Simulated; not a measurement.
The system is YbSi2.

```
Yb Si
1.0
     3.77100    0.00000    0.00000
    -1.88550    3.26578    0.00000
     0.00000    0.00000    4.09800
Yb Si
1 2
Direct
  0.00000 0.00000 0.00000
  0.66667 0.33333 0.50000
  0.33333 0.66667 0.50000
```

Program: an electronic-structure code. Alike in all runs: potentials or basis all-electron LAPW, scalar-relativistic; cell as given; k mesh 8 × 8 × 7; smearing fermi-dirac 0.05 eV; basis error allowed 0.002 eV/atom.

Order these runs on this cell by their pressure, lowest first.
A. level r2SCAN; spin collinear, ferromagnetic start; cutoff (eV) 250
B. level LDA; spin collinear, ferromagnetic start; cutoff (eV) 251
C. level PBEsol; spin off; cutoff (eV) 250

B (7.9 GPa), C (11.2 GPa), A (14.1 GPa).

Caveats: an open f shell can end in a state above the lowest.

Not every run made on this cell is shown here.

Time and hardware: 3 timed runs behind this (inputs of 3 atoms) needed 2.2 to 31 s of wall time each, on 4 threads of AMD EPYC 9R45 (Zen 5) or Arm Neoverse V2. The hosts were shared, and the program was a development build.
